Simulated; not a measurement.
## Pressure against volume: YAs

```cif
data_structure
_symmetry_space_group_name_H-M 'Fm-3m'
_symmetry_Int_Tables_number 225
_cell_length_a 5.8259
_cell_length_b 5.8259
_cell_length_c 5.8259
_cell_angle_alpha 90.000
_cell_angle_beta 90.000
_cell_angle_gamma 90.000
_cell_volume 197.74
loop_
_atom_site_label
_atom_site_type_symbol
_atom_site_symmetry_multiplicity
_atom_site_Wyckoff_symbol
_atom_site_fract_x
_atom_site_fract_y
_atom_site_fract_z
_atom_site_occupancy
Y1 Y 4 a 0.00000 0.00000 0.00000 1
As1 As 4 b 0.50000 0.00000 0.00000 1
```

The runs use the primitive cell with vectors (0.000, 2.913, 2.913), (2.913, 0.000, 2.913), (2.913, 2.913, 0.000) Å, to which the k mesh refers.

The cell is the one relaxed in the Materials Project (mp-933), not relaxed further here; entries there can be hypothetical.

Levels of theory: DFT, r2SCAN, all-electron LAPW, scalar-relativistic; DFT, r2SCAN, PAW with the program's default frozen-core files, scalar-relativistic.

For LAPW: a Γ-centred 10×10×10 k mesh, Fermi–Dirac smearing of 0.05 eV, basis error target 1 meV/atom, no spin polarisation. PAW takes a cutoff of 500 eV at this cell (files made with PBE, cores remade for this functional). The runs share mesh, smearing and spin set-up. Plane-wave (PAW) pressures include the program's estimate of the Pulay term.

The cell above is scaled evenly, with fractional coordinates and shape held.

```json
{"V/V(cell)": "0.9405", "V (Å³/atom)": "23.246", "P, LAPW (GPa)": "5.54", "P, PAW (GPa)": "5.56"}
{"V/V(cell)": "0.9700", "V (Å³/atom)": "23.975", "P, LAPW (GPa)": "2.55", "P, PAW (GPa)": "2.56"}
{"V/V(cell)": "1.0000", "V (Å³/atom)": "24.717", "P, LAPW (GPa)": "-0.07", "P, PAW (GPa)": "-0.06"}
{"V/V(cell)": "1.0300", "V (Å³/atom)": "25.458", "P, LAPW (GPa)": "-2.33", "P, PAW (GPa)": "-2.31"}
{"V/V(cell)": "1.0600", "V (Å³/atom)": "26.200", "P, LAPW (GPa)": "-4.27", "P, PAW (GPa)": "-4.26"}
```

(1) What do Birch–Murnaghan fits to the pressures give?

Answers

(1) LAPW: V0 = 24.70 Å³/atom, B0 = 81 GPa, B0′ = 4.0; PAW: V0 = 24.70 Å³/atom, B0 = 81 GPa, B0′ = 4.0.

Run times: 10 timed runs behind this (inputs of 2 atoms) took 8.7 to 20 s of wall time each (median 14 s), on one thread (processor not recorded). The program was a development build.
